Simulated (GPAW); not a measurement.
Runs of GPAW 26.7.0 on Te2Mo. It takes space group P6_3/mmc (No. 194, hexagonal). Conventional cell: a = 3.518 Å, b = 3.518 Å, c = 13.974 Å, α = 90.00°, β = 90.00°, γ = 120.00°. Around Te (site symmetry 3m) lie 3 Mo at 2.72 Å. Around Mo (site symmetry -6m2) lie 6 Te at 2.72 Å. 

```csv
task,level,potentials or basis,U,cell,k mesh,cutoff (eV),smearing,optimizer,fmax,max steps,data set,target pressure,gap on the mesh (eV),pressure (GPa),largest force (eV/Å)
relaxation of cell and atoms,SCAN+D3(BJ),"GPAW PAW data sets (gpaw-data 1.2.1), pw",-,relaxed,5 × 5 × 2,600,fermi-dirac 0.05 eV,BFGS,0.05 eV/Å,40,-,-,0.89,0.1,0.03
single point,LDA+U,"the program's PAW data sets (release 1.2.1) made for this functional, pw",Mo d U = 3.5 eV,as given,7 × 7 × 2,450,fermi-dirac 0.01 eV,-,-,-,-,-,0.80,(a),0.38
single point,SCAN+U,"GPAW PAW data sets (gpaw-data 1.2.1), other valence, pw",Mo d U = 1 eV,as given,7 × 7 × 2,450,fermi-dirac 0.01 eV,-,-,-,"Mo 6, Te 16",-,(c),-1.1,(b)
relaxation of cell and atoms,BP86+D4,"PAW data sets generated in the run's folder for this functional, pw",-,relaxed to 1 GPa,5 × 5 × 2,600,fermi-dirac 0.05 eV,BFGS,0.02 eV/Å,40,-,1 GPa,0.32,1.0,-
```

Alike in all rows: no spin polarisation.

**Question.** Estimate the missing entries.

**Answer.** (a) -4.0; (b) 0.32; (c) 0.95.

Caveats: spin-orbit coupling is left out, which moves the levels of the heavy elements; an odd mesh through Γ misses points on the zone boundary, where band edges often lie; the real-space grid changes only in steps as the cell moves (some runs); the PAW data sets were made with another functional, which shifts forces and pressure a little (some runs); the cutoff is short for stress and forces, so pressures can be off by a GPa or more (some runs); the U is typed as a test and isn't derived for this compound (some runs).

A k mesh can miss the band edges, and the runs leave out spin-orbit coupling on Mo, Te.

The runs don't all hold the same shells in valence.

Wall times with 6 atoms in the input: LDA+U single point, 34 s; SCAN+U single point, 3.2 min; SCAN+D3(BJ) cell relaxation, 5.4 min; BP86+D4 cell relaxation, 6.1 min. They ran on one thread of various AMD EPYC and Intel Xeon processors. The times give a sense of scale, and aren't a controlled comparison. The hosts were shared, so the times are rough.
